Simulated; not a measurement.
The system is BW2.

```
CELL_PARAMETERS angstrom
-2.78400 2.78400 2.37200
2.78400 -2.78400 2.37200
2.78400 2.78400 -2.37200
ATOMIC_POSITIONS crystal
W 0.83080 0.66920 0.50000
W 0.33080 0.83080 0.16160
W 0.16920 0.33080 0.50000
W 0.66920 0.16920 0.83840
B 0.75000 0.75000 0.00000
B 0.25000 0.25000 0.00000
```

Base run:

* Program: an electronic-structure code
* Functional: r2SCAN
* Potentials or basis: built-in PAW
* Cutoff: 500 eV (not typed: the program's choice for these potentials)
* k mesh: 5 × 5 × 5
* Occupations: fermi-dirac, width 0.05 eV
* Spin: no spin polarisation

Its results: band gap on the k mesh none (metal or under the smearing width); pressure 0.2 GPa; largest force 0.138 eV/Å.

Q: The run is repeated on the same cell with these changes: functional from r2SCAN to PBEsol; cutoff from 500 eV (not typed: the program's choice for these potentials) to 420 eV (not typed: the program's choice for these potentials). What comes out?

A: Band gap on the k mesh none (metal or under the smearing width); pressure -3.4 GPa; largest force 0.156 eV/Å.

Caveats: spin-orbit coupling is left out, which moves the levels of the heavy elements; the PAW data sets come from PBE, with cores solved anew for the run's functional, which leaves a small shift of forces and pressure.

Wall time of the runs with 6 atoms in the input: PBEsol band structure, 12 s; r2SCAN band structure, 25 s. They ran on 2 threads of Arm Neoverse N1. Launch command: `dft run input.yaml --threads 2 --pin off --max-ram 5632MiB --backend cpu --events-out ev --progress --plain --runs-dir out`. Each time covers all that its run computed. The hosts were shared, so the times are rough. The program was a development build.
